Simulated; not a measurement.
# A series in volume scale on CaGaSiH

All results are calculated. Free energy against uniform scaling of the volume at fixed shape and fractions; periodic cell, basis, potentials, k mesh and filling as listed.

The cell before it is scaled or strained (space group P3m1, No. 156):
```
CaGaSiH
1.0
      4.1449     0.0000     0.0000
     -2.0725     3.5896     0.0000
      0.0000     0.0000     4.8255
Ca Ga Si H
1 1 1 1
Direct
  0.33333 0.66667 0.00000
  0.00000 0.00000 0.55680
  0.66667 0.33333 0.43370
  0.00000 0.00000 0.92500
```

Settings of every row: functional PBEsol; dispersion none; potentials PAW; wave cutoff 550 eV; density cutoff 2200 eV; k mesh 6x6x4; k shift 0x0x0; occupations fixed; smearing width 0 eV; spin none; SCF threshold exponent -10.

Limits: coarse k mesh, up to 40 meV an atom off.

```csv
row,volume scale,V (Å³/atom),energy above lowest point (meV/atom)
1,0.8846,15.878,7.7
2,0.9231,16.569,0
3,0.9615,17.258,4.6
4,1,17.949,?
5,1.0385,18.64,41.9
6,1.0769,19.329,71
```

Question: what energy above lowest point should row 4 give?

Worked fit of energy above lowest point. Take u = (V_r/V)^(2/3) − 1 with V_r = 17.258 Å³ an atom, which is twice the finite (Eulerian) strain; such expansions in the strain, on which the Birch-Murnaghan equation of state is built, carry the rest volume and the bulk modulus. The shown rows have u = 0.05713, 0.02753, 0, -0.05006, -0.07277. Least squares give energy above lowest point = 4.61 − 371.3 × u + 7440 × u² meV/atom; a straight line predicts inner rows, each left out in turn, worse (root mean square 14 against 0.059 meV/atom). The rows lie off it by 0.0, 0.0, 0.0, 0.1, 0.0. Its lowest point lies at u = 0.0250, or V = 16.63 Å³ an atom, and the curvature there gives the bulk modulus at fixed shape and fractions, B = (4/9)(1 + u)² E″(u)/V = 66.9 GPa. Letting shape and atoms relax would as a rule lower it, by much in layered, chain or molecular crystals. The withheld row has u = -0.02583, so the fit gives 4.61 − 371.3 × (-0.02583) + 7440 × (-0.02583)² = 19.2 meV/atom.

The calculation gave 19.2 meV/atom. The fit meets it to the printed digit.

Cost: 6 timed runs behind this (inputs of 4 atoms) needed 1.9 to 2.2 s of wall time each (median 1.9 s), on one thread of Intel Xeon 6975P-C (Granite Rapids). The hosts were shared, and the program was a development build.
